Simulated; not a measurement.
## LuAl2Ge2, a database entry at a rescaled volume

```
CELL_PARAMETERS angstrom
4.15035 0.00000 0.00000
-2.07518 3.59431 0.00000
0.00000 0.00000 6.59966
ATOMIC_POSITIONS crystal
Al 0.33330 0.66670 0.64150
Al 0.66670 0.33330 0.35850
Lu 0.00000 0.00000 0.00000
Ge 0.33330 0.66670 0.25137
Ge 0.66670 0.33330 0.74863
```

Level: PBE, no spin polarisation; 420 eV; 9×9×5 Γ-centred mesh; fermi-dirac occupations (width 0.1 eV); the program, fixed geometry.

Task: How is the charge shared?

Result: Bader charges in e: Lu +1.48, Al +1.64, Ge -2.39. In the mean Al gives up most and Ge takes most.

Task: Where is the largest force?

Result: The largest is on Ge4 (and as large on other atoms): 0.07 eV/Å, components (0.00, 0.00, -0.07). It makes 106° with the line to a nearest neighbour, Al2 at 2.50 Å.

Task: Is it stable against the elements?

Result: -0.33 eV an atom against the elements' usual phases (free molecules for gases, crystals otherwise, with no correction for O₂ or N₂), so it is bound against them; other compounds may still compete. Relaxing would lower it.

Task: What does the stress say?

Result: The pressure is 3.0 GPa (compression positive), so with the atoms held at these fractions the cell would first expand. The principal stresses 0.6, 4.2, 4.2 GPa differ, so its shape would change too.

Task: What happens at the Fermi level?

Result: It is a metal, with about 1.7 states/eV a cell as the mean within 0.25 eV of the Fermi level, mostly Lu d (44 %), Al p (17 %) and Al s (14 %).

Origin: a database entry at a rescaled volume.

Run time, from a saved density: 94 s on 1 thread of Intel(R) Xeon(R) Platinum 8375C CPU @ 2.90GHz (Ice Lake), on a shared host, peak memory 0.61 GiB. The time holds forces, stress, Bader, DOS, bands, ELF.
